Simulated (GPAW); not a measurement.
Set up this calculation in GPAW 26.7.0, as an ASE script.

```yaml
Task: optical spectrum
Functional: PBE
Potentials_or_basis: GPAW PAW data sets (gpaw-data 1.2.1)
Cutoff: 450 eV
Basis: pw
k_mesh: 8 × 8 × 6
Occupations: fermi-dirac, width 0.05 eV
Spin: no spin polarisation
Eta: 0.1 eV
Response_ecut: 50 eV
Scissors: 0 eV
Kernel: RPA
Maxiter: 150
Response_k_mesh: 16 × 16 × 12
Domega0: 0.05 eV
Omega2: 10 eV
Response_bands: 34
Directions: "[\"x\", \"z\"]"
Intraband: yes
```

The structure of NbRh lies in NbRh.xyz:

```xyz
2
Lattice="2.8977396413 0.0000000000 0.0000000000 0.0000000000 2.8977396413 0.0000000000 0.0000000000 0.0000000000 3.8837052406" Properties=species:S:1:pos:R:3 pbc="T T T"
Rh     1.4488698206      1.4488698206      1.9418526203
Nb     0.0000000000      0.0000000000      0.0000000000
```

One way to write it, as run:

run.py

```python
from ase.dft.bandgap import bandgap
from ase.io import read, write
from gpaw import GPAW, PW
from gpaw.response.df import DielectricFunction

atoms = read('NbRh.xyz')

calc = GPAW(mode=PW(450),
            xc='PBE',
            kpts={'size': (8, 8, 6), 'gamma': True},
            occupations={'name': 'fermi-dirac', 'width': 0.05},
            nbands=27,
            convergence={'density': 1e-06},
            maxiter=150,
            txt='gpaw.txt')
atoms.calc = calc
energy = atoms.get_potential_energy()
calc.write('gs.gpw')
write('result.traj', atoms)
print(f'Energy: {energy:.6f} eV')
print('Fermi level:', round(calc.get_fermi_level(), 4), 'eV')
print(f'Gap: {bandgap(calc)[0]:.4f} eV, direct: {bandgap(calc, direct=True)[0]:.4f} eV')

dense = calc.fixed_density(kpts={'size': (16, 16, 12), 'gamma': True},
                           nbands=40, convergence={'bands': 34, 'eigenstates': 1e-7},
                           update_fermi_level=True, txt='dense.txt')
dense.write('dense.gpw', mode='all')

df = DielectricFunction('dense.gpw', frequencies={'type': 'nonlinear', 'domega0': 0.05, 'omega2': 10},
                        eta=0.1, ecut=50, nbands=34, rate='eta', txt='df.txt')
for direction in ['x', 'z']:
    df.get_dielectric_function(xc='RPA', direction=direction, filename=f'df_{direction}.csv')
```

Potentials or basis: GPAW PAW data sets (gpaw-data 1.2.1), pw.

Run with:

```sh
$ OMP_NUM_THREADS=1 python run.py
```

It gave:

```yaml
Band_gap_on_the_k_mesh: none (metal or under the smearing width)
```

Caveat: the intraband term hangs on this k mesh; the long-wavelength limit can be off by several per cent where d states take part; independent-particle spectra lack excitons.

Run time: 2.1 min on 1 thread of Intel(R) Xeon(R) 6975P-C (Granite Rapids) (shared host), peak memory 0.53 GiB.
